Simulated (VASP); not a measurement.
## GdSi2 under changes of volume

One of the cells (19.755 Å³/atom); the others are scaled copies at fixed shape and fractional positions:

```
Gd Si
1.0
     4.08619    0.00000    0.00000
    -2.04309    3.53874    0.00000
     0.00000    0.00000    4.09846
Gd Si
1 2
Direct
  0.00000 0.00000 0.00000
  0.33333 0.66667 0.50000
  0.66667 0.33333 0.50000
```

The cell comes from a database or a generator and needn't be the stable form of this composition.

| Property | Result |
| --- | --- |
| Program | VASP 6.6.1 |
| Functional | PBE |
| Potentials or basis | VASP PAW PBE potentials, release 64 (Gd, Si) |
| Cutoff | 520 eV |
| k mesh | 8 × 8 × 7 |
| Occupations | fermi-dirac, width 0.05 eV |
| Spin | collinear spin, ferromagnetic start |
| Starting moments | [7.0, 0.0, 0.0] μB |

```csv
volume (Å³/atom),energy over the lowest point (meV/atom),pressure (GPa),moment (μB per cell)
18.205,23.50,6.5,6.65
18.593,?,?,?
18.980,2.70,2.2,6.66
19.755,0.00,-1.1,6.68
20.142,4.15,-2.5,6.69
20.529,11.38,-3.7,6.69
```

Task: What does the run at 18.593 Å³/atom give?

Result: Energy over the lowest point 10.55 meV/atom; pressure 4.3 GPa; moment 6.65 μB per cell.

Worked out: A Birch-Murnaghan fit of order 3 (a polynomial in V^(-2/3)) to the other rows has its minimum at 19.49 Å³/atom with B0 = V·E''(V) = 79 GPa and B' = 5.3 at fixed shape and positions, which overstates the stiffness. It gives 10.53 meV/atom at 18.593 Å³/atom, against the run's 10.55, and -dE/dV = 4.3 GPa, against 4.3. A straight line through the other rows of the moment, of slope 0.0191 μB per Å³/atom, gives 6.66 μB, against the run's 6.65.

Energies are extrapolated to zero smearing.

Caveats: without U or exact exchange the f levels are misplaced, which can shift volumes.

Timing: 6 timed runs behind this (PBE equation of state; inputs of 3 atoms) took 2.1 to 3.3 min of wall time each (median 2.3 min), on one MPI rank of AMD EPYC 9R45 (Zen 5). Launch command: `mpirun -np 1 vasp_std > vasp.out`. The hosts were shared, so the times are rough.
